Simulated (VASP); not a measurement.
Na2Te:

```xyz
3
Lattice="0.0000 3.6391 3.6391 3.6391 0.0000 3.6391 3.6391 3.6391 0.0000" Properties=species:S:1:pos:R:3 pbc="T T T"
Na    1.8195    1.8195    1.8195
Na    5.4586    5.4586    5.4586
Te    0.0000    0.0000    0.0000
```

Base run:

| Quantity | Value |
| --- | --- |
| Program | VASP 6.6.1 |
| Functional | PBE |
| Potentials or basis | VASP PAW PBE potentials, release 64 (Na_pv, Te) |
| Cutoff | 520 eV |
| k mesh | 4 × 4 × 4 |
| Occupations | gaussian, width 0.01 eV |
| Spin | no spin polarisation |

Its results: band gap on the k mesh 2.08 eV, direct; pressure 0.5 GPa.

Question: The run is repeated on the same cell with these changes: functional from PBE to HSE06; further incar settings from ALGO = Fast; EDIFF = 1e-07; NBANDS = 17 to ALGO = Normal; EDIFF = 1e-06; NBANDS = 17. What comes out?

Answer: Band gap on the k mesh 2.83 eV, direct; pressure 0.1 GPa.

Caveats: spin-orbit coupling is left out, which moves the levels of the heavy elements; the PAW data sets were made with another functional, which shifts forces and pressure a little (some runs).

Wall-clock times with 3 atoms in the input: PBE single point, 11 s; HSE06 single point, 5.7 min. They ran on one MPI rank of AMD EPYC 9R45 (Zen 5). Launch command: `mpirun -np 1 vasp_std > vasp.out`. The times give a sense of scale, and aren't a controlled comparison. The hosts were shared with other jobs.
